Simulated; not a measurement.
The system is TlBr.

```
Tl Br
1.0
     3.98000    0.00000    0.00000
     0.00000    3.98000    0.00000
     0.00000    0.00000    3.98000
Tl Br
1 1
Direct
  0.00000 0.00000 0.00000
  0.50000 0.50000 0.50000
```

| Quantity | Value |
| --- | --- |
| Program | unnamed code |
| Task | relaxation of cell and atoms |
| Functional | BLYP |
| Potentials or basis | all-electron LAPW, scalar-relativistic |
| Basis error allowed | 0.001 eV/atom |
| k mesh | 7 × 7 × 7 |
| Occupations | fermi-dirac, width 0.05 eV |
| Spin | no spin polarisation |

At the start: volume 31.52 Å³/atom.

Problem. How do energy, volume and symmetry change on relaxing?

Solution. Over 5 steps the energy falls by 49.5 meV/atom and the volume is 36.76 Å³/atom (+16.6 %); space group Pm-3m (No. 221, to 0.05 Å).

Step by step:
| step | energy change (eV) | largest force (eV/Å) | volume (Å³) |
| --- | --- | --- | --- |
| 1 | 0.0000 | 0.0000 | 63.04 |
| 2 | -0.0813 | 0.0000 | 68.69 |
| 3 | -0.0979 | 0.0000 | 72.26 |
| 4 | -0.0990 | 0.0000 | 73.53 |
| 5 | -0.0990 | 0.0000 | 73.53 |

Final structure:
```
Tl Br
1.0
     4.18940    0.00000    0.00000
     0.00000    4.18940    0.00000
     0.00000    0.00000    4.18940
Tl Br
1 1
Direct
  0.00000 0.00000 0.00000
  0.50000 0.50000 0.50000
```

Caveat: the volume moved by over 15 %; the volume moved by +17 % from the deposited cell, more than functionals usually miss.

Timing: the BLYP cell relaxation behind this (2 atoms in its input) took 21 s of wall time on one thread of Arm Neoverse V1, with a peak memory of 0.28 GiB. The command was `dft run input.yaml --threads 1 --pin off --max-ram 3072MiB --backend cpu --events-out ev --progress --plain --runs-dir out`. The host was shared, and the program was a development build.
